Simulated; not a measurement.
Something may be wrong with this calculation of SrCo2As2.

input.yaml

```yaml
crystal:
  lattice:
    - [-1.9907572976, 1.9907572976, 5.7243631815]
    - [1.9907572976, -1.9907572976, 5.7243631815]
    - [1.9907572976, 1.9907572976, -5.7243631815]
  atoms:
    - { symbol: Sr, position: [0.0, 0.0, 0.0] }
    - { symbol: As, position: [0.64864529, 0.64864529, 0.0] }
    - { symbol: As, position: [0.35135471, 0.35135471, 0.0] }
    - { symbol: Co, position: [0.25, 0.75, 0.5], spin: 2.0 }
    - { symbol: Co, position: [0.75, 0.25, 0.5], spin: 2.0 }
hamiltonian:
  xc: pbesol
  pseudopotentials: { kind: paw }
magnetization:
  spin_polarized: true
kpoints:
  mp_grid: { grid: [9, 9, 9], kspacing: 0.3 }
  band_path:
    path:
      - [[0.0, 0.0, 0.0], [-0.5, 0.5, 0.0], [-0.5, 0.5, -0.0604717139], [-0.280235857, 0.280235857, -0.280235857], [0.0, 0.0, 0.0], [0.5, 0.5, -0.5], [0.280235857, 0.719764143, -0.719764143], [0.0, 0.5, -0.5], [-0.25, 0.75, -0.25], [0.0604717139, 0.9395282861, -0.5], [0.5, 0.5, -0.5]]
      - [[-0.5, 0.5, 0.0], [-0.25, 0.75, -0.25]]
    npoints: 14
scf:
  occupations: { method: fermi_dirac, width: 0.05 }
  n_extra_bands: 12
  max_iter: 60
output:
  forces: true
  stress: true
  eigenvalues: true
  fatbands: false
```

Potentials or basis: built-in PAW.

Run with:

```console
$ dft run input.yaml --threads 2 --pin off --max-ram 5632MiB --backend cpu --events-out ev --progress --plain --runs-dir out
```

Output:

```text
Error: invalid value for `kpoints.mp_grid.kspacing`: mutually exclusive with `grid` — set one or the other
```

Q: Diagnose the run.

A: The program refused the input. The input holds a flaw that was put in on purpose: a mesh with a zero or a mesh and a spacing (kpoints.mp_grid.kspacing = 0.3).

A sound run on the same cell differs in these lines of the main input:
```diff
@@ -18 +18 @@
-  mp_grid: { grid: [9, 9, 9], kspacing: 0.3 }
+  mp_grid: { grid: [9, 9, 9] }
@@ -27 +26,0 @@
-  max_iter: 60
@@ -32 +31 @@
-  fatbands: false
+  fatbands: true
```
